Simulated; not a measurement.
What a change of settings does to a run on ScAg

The cell is COD entry 1509537, as deposited and not checked against the literature; nothing was relaxed.

First run: DFT, LDA, PAW with the program's default frozen-core files, scalar-relativistic.

Command: `dft run input.yaml --threads 1 --pin off --max-ram 2048MiB --backend cpu --events-out ev --progress --plain --runs-dir out` The run took 4.4 s on 1 thread of Arm Neoverse V1, with other jobs on the host, peak memory 0.38 GiB.

```yaml
crystal:
  lattice:
    - [3.412, 0.0, 0.0]
    - [0.0, 3.412, 0.0]
    - [0.0, 0.0, 3.412]
  atoms:
    - { symbol: Sc, position: [0.5, 0.5, 0.5] }
    - { symbol: Ag, position: [0.0, 0.0, 0.0] }
kpoints:
  mp_grid: { grid: [10, 10, 10] }
  band_path:
    path:
      - [0.0, 0.0, 0.0]
      - [0.0, 0.5, 0.0]
      - [0.5, 0.5, 0.0]
      - [0.0, 0.0, 0.0]
      - [0.5, 0.5, 0.5]
      - [0.0, 0.5, 0.0]
      - [0.5, 0.5, 0.5]
      - [0.5, 0.5, 0.0]
    npoints: 5
scf:
  occupations: { method: fermi_dirac, width: 0.05 }
hamiltonian:
  xc: lda
  pseudopotentials: { kind: paw }
output:
  forces: true
  stress: true
  eigenvalues: true
  efg: { contact_densities: true }
```

Result: converged; pressure -5.61 GPa; no gap on the k mesh; 6 SCF iterations.

The input is then changed:

```diff
@@ -21,5 +21,7 @@
     npoints: 5
 scf:
-  occupations: { method: fermi_dirac, width: 0.05 }
+  occupations: { method: tetrahedron }
+  algorithm: direct_min
+  eigensolver: { kind: davidson }
 hamiltonian:
   xc: lda
@@ -30,3 +32,5 @@
   eigenvalues: true
   efg: { contact_densities: true }
+basis:
+  precision: f64
```

(1) Predict the outcome of the changed run.

Results:

(1) It was refused before any iteration. The program says:
```
Error: inconsistent input (scf.algorithm, scf.occupations.method): direct minimisation with tetrahedron occupations — the free energy that is minimised is that of smeared or fixed occupations, and a tetrahedron fill has neither; use a smearing scheme or fixed occupations, or the default algorithm without scf.convergence.dm_fallback
```
